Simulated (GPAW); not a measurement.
# Sb (R-3m) in GPAW: a series of runs

The runs below take Sb through relaxation of cell and atoms, single point, with PBEsol+D3(BJ), PBEsol+D3(BJ)+ATM, PBEsol+D4, PBE.

All numbers are computed with GPAW 26.7.0; they aren't measurements. Logs are shortened: lines on timing, memory, paths and dates and some standing lists are left out, and cuts for length are marked. The log counts tension as positive stress, the text compression.

## (1) Starting point

Symmetry: R-3m, No. 166, trigonal system. The conventional cell has a = 4.308 Å, b = 4.308 Å, c = 11.274 Å, α = 90.00°, β = 90.00°, γ = 120.00°. Around Sb (site symmetry 3m) lie 3 Sb at 2.91 Å.

## (2) Relaxation of cell and atoms, PBEsol+D3(BJ)

File run.py:

```python
from ase import Atoms
from ase.calculators.mixing import SumCalculator
from ase.filters import FrechetCellFilter
from ase.io import write
from ase.optimize import BFGS
from dftd3.ase import DFTD3
from gpaw import GPAW, PW, setup_paths

setup_paths.insert(0, '.')

atoms = Atoms(['Sb', 'Sb'],
              cell=[[2.1542, 1.2437279499, 3.758],
                    [-2.1542, 1.2437279499, 3.758],
                    [0.0, -2.4874558998, 3.758]],
              scaled_positions=[[0.76651, 0.76651, 0.76651],
                                [0.23349, 0.23349, 0.23349]],
              pbc=True)

calc = GPAW(mode=PW(600),
            xc='PBEsol',
            kpts={'size': (6, 6, 6), 'gamma': True},
            occupations={'name': 'fermi-dirac', 'width': 0.05},
            nbands=25,
            convergence={'density': 1e-05, 'forces': 0.0001},
            maxiter=150,
            txt='gpaw.txt')
atoms.calc = SumCalculator([calc, DFTD3(method='pbesol', damping='d3bj')])
opt = BFGS(FrechetCellFilter(atoms), trajectory='relax.traj', logfile='-')
done = opt.run(fmax=0.02, steps=60)
calc.write('gs.gpw')
write('result.traj', atoms)
print('Converged:', done)
print('Cell:', atoms.cell.cellpar().round(4))
print('Volume:', round(atoms.get_volume(), 4))
print(atoms.get_scaled_positions().round(5))
```

Potentials or basis: PAW data sets generated in the run's folder for this functional, pw.

Command:

```sh
> gpaw-setup -f PBEsol Sb
> OMP_NUM_THREADS=1 python run.py
```

gpaw.txt:

```text
__  _  _
 | _ |_)|_||  |
 |__||  | ||/\| - 26.7.0

Input parameters:
  mode=PW(ecut=600.0),
  convergence={'density': 1e-05, 'forces': 0.0001},
  kpts=MonkhorstPack(size=(6, 6, 6), gamma=True),
  maxiter=150,
  nbands=25,
  occupations=Occupations(name='fermi-dirac', width=0.05),
  xc=XC(name='PBEsol')

Diagonalizing LCAO Hamiltonian
Converting LCAO to pw mode

       Sb

       Sb

Atoms  # Å, Bohr magnetons
|   | symbol |         x |         y |        z |    initial magnetic moments |
|---|--------|-----------|-----------|----------|-----------------------------|
| 0 |     Sb |  0.000000 | -0.000000 | 8.641634 | ( 0.0000,  0.0000,  0.0000) |
| 1 |     Sb | -0.000000 | -0.000000 | 2.632366 | ( 0.0000,  0.0000,  0.0000) |

Unit cell  # Å
| periodic |         x |         y |        z |  lengths |    angles |
|----------|-----------|-----------|----------|----------|-----------|
|      yes |  2.154200 |  1.243728 | 3.758000 | 4.506662 | 57.110173 |
|      yes | -2.154200 |  1.243728 | 3.758000 | 4.506662 | 57.110173 |
|      yes |  0.000000 | -2.487456 | 3.758000 | 4.506662 | 57.110173 |

Number of symmetries: 12
Symmetry operations  # r_c * U_cc + t_c -> r_c
|    | kind |            matrix            |
|----|------|------------------------------|
|  0 |  E   |  1, 0, 0,  0, 1, 0,  0, 0, 1 |
|  1 |  σ   |  1, 0, 0,  0, 0, 1,  0, 1, 0 |
|  2 |  σ   |  0, 1, 0,  1, 0, 0,  0, 0, 1 |
|  3 |  C3  |  0, 1, 0,  0, 0, 1,  1, 0, 0 |
|  4 |  C3  |  0, 0, 1,  1, 0, 0,  0, 1, 0 |
|  5 |  σ   |  0, 0, 1,  0, 1, 0,  1, 0, 0 |
|  6 |  C2  |  0, 0,-1,  0,-1, 0, -1, 0, 0 |
|  7 |  S6  |  0, 0,-1, -1, 0, 0,  0,-1, 0 |
|  8 |  S6  |  0,-1, 0,  0, 0,-1, -1, 0, 0 |
|  9 |  C2  |  0,-1, 0, -1, 0, 0,  0, 0,-1 |
| 10 |  C2  | -1, 0, 0,  0, 0,-1,  0,-1, 0 |
| 11 |  i   | -1, 0, 0,  0,-1, 0,  0, 0,-1 |
[... 110 lines left out ...]
SCF iterations
|iter     | |      energy | eigst |  dens |force |
|---------|-|-------------|-------|-------|------|
|iter:   1| |   -9.696813 | +0.40 |       |      |
|iter:   2| |   -9.702952 | -1.95 | -1.69 |      |
|iter:   3| |   -9.690605c| -2.80 | -1.72 |      |
|iter:   4| |   -9.690566c| -3.38 | -2.23 |      |
|iter:   5| |   -9.690715c| -4.56 | -2.98 |      |
|iter:   6| |   -9.690742c| -5.78 | -3.47 |      |
|iter:   7| |   -9.690744c| -7.06 | -4.33 |      |
|iter:   8| |   -9.690744c| -7.51c| -4.83 |      |
|iter:   9| |   -9.690744c| -7.91c| -5.93c|      |
|iter:  10| |   -9.690744c| -8.35c| -6.32c|-3.74 |
|iter:  11| |   -9.690744c| -8.81c| -6.55c|-4.22c|

Converged in 11 steps
Energy contributions relative to reference atoms: (reference = -352409.566924)

Energy contributions:
  Kinetic:          -0.671692
  Coulomb:          -0.820046
  Zero:              0.337562
  External:          0.000000
  Xc:               -8.535216
  Entropy:          -0.002705
  Spinorbit:         0.000000
  ----------------------------
  Free energy:      -9.692096
  Extrapolated:     -9.690744

dipole moment: (-0.000000, -0.000000, -0.000002)  # |e|*Ang
[... 395 lines left out ...]
convergence criteria:
- Maximum integral of absolute [dens]ity change: 1e-05 electrons / valence electron
- Maximum change in the atomic [forces] across last 2 cycles: 0.0001 eV/Ang OR
Maximum error relative to the maximum force is below inf
- Maximum [total energy] change in last 3 cyles: 0.0005 eV / valence electron
- Maximum integral of absolute [eigenst]ate change: 4e-08 eV^2 / valence electron
maximum number of iterations: 150

SCF iterations
|iter     | |      energy | eigst |  dens |force |
|---------|-|-------------|-------|-------|------|
|iter:   1| |   -9.747013 | -0.44 |       |      |
|iter:   2| |   -9.735908 | -2.24 | -1.82 |      |
|iter:   3| |   -9.670767 | -2.49 | -1.86 |      |
|iter:   4| |   -9.668812 | -3.46 | -2.53 |      |
|iter:   5| |   -9.668919c| -4.30 | -3.00 |      |
|iter:   6| |   -9.668918c| -6.10 | -4.00 |      |
|iter:   7| |   -9.668916c| -7.47c| -4.44 |      |
|iter:   8| |   -9.668916c| -7.61c| -5.29c|      |
|iter:   9| |   -9.668916c| -8.44c| -5.67c|-3.64 |
|iter:  10| |   -9.668916c| -9.29c| -6.29c|-4.85c|

Converged in 10 steps
Energy contributions relative to reference atoms: (reference = -352409.566924)

Energy contributions:
  Kinetic:           3.330852
  Coulomb:          -3.879012
  Zero:              0.331403
  External:          0.000000
  Xc:               -9.450800
  Entropy:          -0.002718
  Spinorbit:         0.000000
  ----------------------------
  Free energy:      -9.670275
  Extrapolated:     -9.668916

dipole moment: (-0.000000, -0.000000, -0.000002)  # |e|*Ang
[... 179 lines left out ...]
convergence criteria:
- Maximum integral of absolute [dens]ity change: 1e-05 electrons / valence electron
- Maximum change in the atomic [forces] across last 2 cycles: 0.0001 eV/Ang OR
Maximum error relative to the maximum force is below inf
- Maximum [total energy] change in last 3 cyles: 0.0005 eV / valence electron
- Maximum integral of absolute [eigenst]ate change: 4e-08 eV^2 / valence electron
maximum number of iterations: 150

SCF iterations
|iter     | |      energy | eigst |  dens |force |
|---------|-|-------------|-------|-------|------|
|iter:   1| |   -9.671472 | -1.30 |       |      |
|iter:   2| |   -9.671208 | -3.74 | -2.49 |      |
|iter:   3| |   -9.668836c| -3.61 | -2.53 |      |
|iter:   4| |   -9.668767c| -4.66 | -3.31 |      |
|iter:   5| |   -9.668773c| -6.30 | -3.87 |      |
|iter:   6| |   -9.668774c| -7.26 | -4.38 |      |
|iter:   7| |   -9.668774c| -8.22c| -5.15c|      |
|iter:   8| |   -9.668774c| -8.15c| -5.66c|-3.44 |
|iter:   9| |   -9.668774c| -8.78c| -6.52c|-4.92c|

Converged in 9 steps
Energy contributions relative to reference atoms: (reference = -352409.566924)

Energy contributions:
  Kinetic:           3.353833
  Coulomb:          -3.884529
  Zero:              0.331172
  External:          0.000000
  Xc:               -9.467945
  Entropy:          -0.002611
  Spinorbit:         0.000000
  ----------------------------
  Free energy:      -9.670079
  Extrapolated:     -9.668774

dipole moment: (-0.000000, -0.000000, -0.000002)  # |e|*Ang
[... 26 lines left out ...]
No gap
No difference between direct/indirect transitions

Stress tensor  # eV/Ang^3
|         x |         y |         z |
|-----------|-----------|-----------|
| -0.018885 |  0.000000 |  0.000000 |
|  0.000000 | -0.018885 |  0.000000 |
|  0.000000 |  0.000000 | -0.014611 |

Forces  # eV/Ang
|       x |        y |        z |
|---------|----------|----------|
| 0.00000 | -0.00000 | -0.21821 |  # Sb   0
| 0.00000 |  0.00000 |  0.21821 |  # Sb   1

Interpolating wave functions to new cell

       Sb

       Sb

Atoms  # Å, Bohr magnetons
|   | symbol |         x |        y |        z |    initial magnetic moments |
|---|--------|-----------|----------|----------|-----------------------------|
| 0 |     Sb |  0.000000 | 0.000000 | 8.356125 | ( 0.0000,  0.0000,  0.0000) |
| 1 |     Sb | -0.000000 | 0.000000 | 2.589319 | ( 0.0000,  0.0000,  0.0000) |

Unit cell  # Å
| periodic |         x |         y |        z |  lengths |    angles |
|----------|-----------|-----------|----------|----------|-----------|
|      yes |  2.116778 |  1.222123 | 3.648481 | 4.391554 | 57.633676 |
|      yes | -2.116778 |  1.222123 | 3.648481 | 4.391554 | 57.633676 |
|      yes |  0.000000 | -2.444245 | 3.648481 | 4.391554 | 57.633676 |
[... 183 lines left out ...]
No gap
No difference between direct/indirect transitions

Stress tensor  # eV/Ang^3
|         x |         y |         z |
|-----------|-----------|-----------|
| -0.019009 | -0.000000 |  0.000000 |
| -0.000000 | -0.019009 |  0.000000 |
| -0.000000 |  0.000000 | -0.015461 |

Forces  # eV/Ang
|       x |        y |        z |
|---------|----------|----------|
| 0.00000 |  0.00000 |  0.00307 |  # Sb   0
| 0.00000 | -0.00000 | -0.00307 |  # Sb   1

Interpolating wave functions to new cell

       Sb

       Sb

Atoms  # Å, Bohr magnetons
|   | symbol |         x |        y |        z |    initial magnetic moments |
|---|--------|-----------|----------|----------|-----------------------------|
| 0 |     Sb |  0.000000 | 0.000000 | 8.354201 | ( 0.0000,  0.0000,  0.0000) |
| 1 |     Sb | -0.000000 | 0.000000 | 2.589531 | ( 0.0000,  0.0000,  0.0000) |

Unit cell  # Å
| periodic |         x |         y |        z |  lengths |    angles |
|----------|-----------|-----------|----------|----------|-----------|
|      yes |  2.118387 |  1.223051 | 3.647911 | 4.392115 | 57.673543 |
|      yes | -2.118387 |  1.223051 | 3.647911 | 4.392115 | 57.673543 |
|      yes |  0.000000 | -2.446103 | 3.647911 | 4.392115 | 57.673543 |
[... 119 lines left out ...]
convergence criteria:
- Maximum integral of absolute [dens]ity change: 1e-05 electrons / valence electron
- Maximum change in the atomic [forces] across last 2 cycles: 0.0001 eV/Ang OR
Maximum error relative to the maximum force is below inf
- Maximum [total energy] change in last 3 cyles: 0.0005 eV / valence electron
- Maximum integral of absolute [eigenst]ate change: 4e-08 eV^2 / valence electron
maximum number of iterations: 150

SCF iterations
|iter     | |      energy | eigst |  dens |force |
|---------|-|-------------|-------|-------|------|
|iter:   1| |   -9.664983 | -2.62 |       |      |
|iter:   2| |   -9.664971 | -4.76 | -3.07 |      |
|iter:   3| |   -9.664828c| -4.98 | -3.11 |      |
|iter:   4| |   -9.664825c| -5.90 | -3.83 |      |
|iter:   5| |   -9.664826c| -6.98 | -4.29 |      |
|iter:   6| |   -9.664826c| -7.89c| -5.20c|      |
|iter:   7| |   -9.664826c| -8.73c| -5.63c|-3.38 |
|iter:   8| |   -9.664826c| -9.01c| -6.47c|-4.17c|

Converged in 8 steps
Energy contributions relative to reference atoms: (reference = -352409.566924)

Energy contributions:
  Kinetic:           3.228569
  Coulomb:          -3.694952
  Zero:              0.329702
  External:          0.000000
  Xc:               -9.527101
  Entropy:          -0.002087
  Spinorbit:         0.000000
  ----------------------------
  Free energy:      -9.665869
  Extrapolated:     -9.664826

dipole moment: (-0.000000, -0.000000, -0.000002)  # |e|*Ang
[... 671 lines left out ...]
No gap
No difference between direct/indirect transitions

Stress tensor  # eV/Ang^3
|         x |         y |         z |
|-----------|-----------|-----------|
| -0.016358 |  0.000000 | -0.000000 |
|  0.000000 | -0.016358 |  0.000000 |
| -0.000000 |  0.000000 | -0.016200 |

Forces  # eV/Ang
|       x |        y |        z |
|---------|----------|----------|
| 0.00000 |  0.00000 |  0.01694 |  # Sb   0
| 0.00000 | -0.00000 | -0.01694 |  # Sb   1

Interpolating wave functions to new cell

       Sb

       Sb

Atoms  # Å, Bohr magnetons
|   | symbol |         x |        y |        z |    initial magnetic moments |
|---|--------|-----------|----------|----------|-----------------------------|
| 0 |     Sb |  0.000000 | 0.000000 | 8.282780 | ( 0.0000,  0.0000,  0.0000) |
| 1 |     Sb | -0.000000 | 0.000000 | 2.566672 | ( 0.0000,  0.0000,  0.0000) |

Unit cell  # Å
| periodic |         x |         y |        z |  lengths |    angles |
|----------|-----------|-----------|----------|----------|-----------|
|      yes |  2.127486 |  1.228305 | 3.616484 | 4.371943 | 58.237659 |
|      yes | -2.127486 |  1.228305 | 3.616484 | 4.371943 | 58.237659 |
|      yes |  0.000000 | -2.456609 | 3.616484 | 4.371943 | 58.237659 |
[... 119 lines left out ...]
convergence criteria:
- Maximum integral of absolute [dens]ity change: 1e-05 electrons / valence electron
- Maximum change in the atomic [forces] across last 2 cycles: 0.0001 eV/Ang OR
Maximum error relative to the maximum force is below inf
- Maximum [total energy] change in last 3 cyles: 0.0005 eV / valence electron
- Maximum integral of absolute [eigenst]ate change: 4e-08 eV^2 / valence electron
maximum number of iterations: 150

SCF iterations
|iter     | |      energy | eigst |  dens |force |
|---------|-|-------------|-------|-------|------|
|iter:   1| |   -9.665823 | -2.16 |       |      |
|iter:   2| |   -9.665814 | -4.61 | -3.00 |      |
|iter:   3| |   -9.665603c| -4.74 | -3.04 |      |
|iter:   4| |   -9.665593c| -5.61 | -3.71 |      |
|iter:   5| |   -9.665593c| -7.14 | -4.24 |      |
|iter:   6| |   -9.665593c| -8.36c| -4.93 |      |
|iter:   7| |   -9.665593c| -9.02c| -5.44c|      |
|iter:   8| |   -9.665593c| -9.32c| -6.06c|-3.60 |
|iter:   9| |   -9.665593c| -9.64c| -7.05c|-4.46c|

Converged in 9 steps
Energy contributions relative to reference atoms: (reference = -352409.566924)

Energy contributions:
  Kinetic:           3.180088
  Coulomb:          -3.651727
  Zero:              0.329740
  External:          0.000000
  Xc:               -9.522687
  Entropy:          -0.002016
  Spinorbit:         0.000000
  ----------------------------
  Free energy:      -9.666601
  Extrapolated:     -9.665593

dipole moment: (-0.000000, -0.000000, -0.000002)  # |e|*Ang
[... 29 lines left out ...]
Stress tensor  # eV/Ang^3
|         x |         y |         z |
|-----------|-----------|-----------|
| -0.016835 | -0.000000 |  0.000000 |
| -0.000000 | -0.016835 |  0.000000 |
|  0.000000 |  0.000000 | -0.016922 |

Forces  # eV/Ang
|        x |        y |        z |
|----------|----------|----------|
|  0.00000 |  0.00000 |  0.00127 |  # Sb   0
| -0.00000 | -0.00000 | -0.00127 |  # Sb   1

# Writing to gs.gpw (mode='')
```

Wall time 3.9 min (1 thread of Arm Neoverse V1, shared host); peak memory 0.38 GiB.

What came out:

```yaml
Free_energy: -10.6287 eV
Relaxed_volume: 28.35 Å³/atom
Relaxed_cell: a = 4.372 Å, b = 4.372 Å, c = 4.372 Å, α = 58.24°, β = 58.24°, γ = 58.24°
Space_group_after_relaxing_to_0.05_Å: R-3m (No. 166)
Energy_gained_by_relaxing: 16.9 meV/atom
Ionic_steps: 10
Pressure_after_relaxing: 0.0 GPa
Largest_force_after_relaxing: 0.004 eV/Å
Band_gap_on_the_k_mesh: none (metal or under the smearing width)
Dispersion_energy_per_atom: -0.481 eV
```

Forces on the atoms (eV/Å):
```
Sb   0.000  0.000  0.004
Sb   0.000  0.000 -0.004
```

Step by step:
```tsv
step	energy change (eV)	largest force (eV/Å)	pressure (GPa)	volume (Å³)
1	0.0000	0.0052	-2.62	60.41
2	-0.0091	0.0515	-2.06	59.78
3	-0.0247	0.2404	0.12	57.46
4	-0.0264	0.2146	0.13	57.35
5	-0.0329	0.0061	0.12	56.63
6	-0.0330	0.0178	0.01	56.71
7	-0.0333	0.0304	-0.11	56.77
8	-0.0336	0.0334	-0.17	56.80
9	-0.0338	0.0198	-0.11	56.75
10	-0.0339	0.0041	-0.03	56.70
```

Final structure:
```cif
data_structure
_symmetry_space_group_name_H-M 'P 1'
_symmetry_Int_Tables_number 1
_cell_length_a 4.3719
_cell_length_b 4.3719
_cell_length_c 4.3719
_cell_angle_alpha 58.238
_cell_angle_beta 58.238
_cell_angle_gamma 58.238
_cell_volume 56.70
loop_
_atom_site_label
_atom_site_type_symbol
_atom_site_fract_x
_atom_site_fract_y
_atom_site_fract_z
_atom_site_occupancy
Sb1 Sb 0.76343 0.76343 0.76343 1
Sb2 Sb 0.23657 0.23657 0.23657 1
```

Caveat: the real-space grid changes only in steps as the cell moves; pairwise dispersion overbinds metals, which lowers pressure and volume. The run has no spin-orbit coupling, so splittings on Sb are missing.

## (3) Relaxation of cell and atoms, PBEsol+D3(BJ)+ATM

Changes to run.py since step 2:

```diff
@@ -26,3 +26,3 @@
             txt='gpaw.txt')
-atoms.calc = SumCalculator([calc, DFTD3(method='pbesol', damping='d3bj')])
+atoms.calc = SumCalculator([calc, DFTD3(damping='d3bj', params_tweaks=dict(method='pbesol', atm=True))])
 opt = BFGS(FrechetCellFilter(atoms), trajectory='relax.traj', logfile='-')
```

Potentials or basis: PAW data sets generated in the run's folder for this functional, pw.

Command:

```sh
> gpaw-setup -f PBEsol Sb
> OMP_NUM_THREADS=1 python run.py
```

Wall time 4.3 min (1 thread of Arm Neoverse V1, shared host); peak memory 0.38 GiB.

Results (log left out):

```yaml
Free_energy: -10.5798 eV
Relaxed_volume: 28.51 Å³/atom
Relaxed_cell: a = 4.382 Å, b = 4.382 Å, c = 4.382 Å, α = 58.19°, β = 58.19°, γ = 58.19°
Space_group_after_relaxing_to_0.05_Å: R-3m (No. 166)
Energy_gained_by_relaxing: 14.2 meV/atom
Ionic_steps: 10
Pressure_after_relaxing: 0.0 GPa
Largest_force_after_relaxing: 0.004 eV/Å
Band_gap_on_the_k_mesh: none (metal or under the smearing width)
Dispersion_energy_per_atom: -0.454 eV
```

Forces on the atoms (eV/Å):
```
Sb   0.000  0.000  0.004
Sb   0.000  0.000 -0.004
```

The path:
| step | energy change (eV) | largest force (eV/Å) | pressure (GPa) | volume (Å³) |
| --- | --- | --- | --- | --- |
| 1 | 0.0000 | 0.0049 | -2.39 | 60.41 |
| 2 | -0.0076 | 0.0469 | -1.88 | 59.83 |
| 3 | -0.0204 | 0.2171 | 0.10 | 57.73 |
| 4 | -0.0217 | 0.1953 | 0.12 | 57.61 |
| 5 | -0.0274 | 0.0079 | 0.12 | 56.92 |
| 6 | -0.0276 | 0.0173 | 0.01 | 57.00 |
| 7 | -0.0278 | 0.0273 | -0.10 | 57.08 |
| 8 | -0.0281 | 0.0293 | -0.17 | 57.12 |
| 9 | -0.0283 | 0.0168 | -0.12 | 57.07 |
| 10 | -0.0284 | 0.0036 | -0.03 | 57.01 |

Final structure:
```yaml
crystal:
  lattice:
    - [2.13059, 1.23010, 3.62563]
    - [-2.13059, 1.23010, 3.62563]
    - [0.00000, -2.46019, 3.62563]
  atoms:
    - { symbol: Sb, position: [0.76369, 0.76369, 0.76369] }
    - { symbol: Sb, position: [0.23631, 0.23631, 0.23631] }
```

Levels at points of the mesh, in eV from the Fermi level:
```tsv
k point	band 12	band 13	band 14	band 15	band 16	band 17	band 18	band 19
(0.00, 0.00, 0.00)	-4.54	-2.14	-1.97	-1.97	2.34	2.84	2.84	4.87
(0.50, 0.00, 0.00)	-10.00	-1.89	-1.72	-0.43	-0.22	0.14	0.14	7.91
(0.50, 0.50, 0.00)	-7.98	-5.92	-4.05	-3.99	1.38	5.23	5.60	7.46
(0.50, 0.50, 0.50)	-9.45	-1.38	-1.38	-0.46	-0.19	-0.19	0.90	7.38
```

Caveat: the real-space grid changes only in steps as the cell moves; pairwise dispersion overbinds metals, which lowers pressure and volume. Spin-orbit coupling is left out, which matters for the levels of Sb.

(Continued in part 2 of 2.)
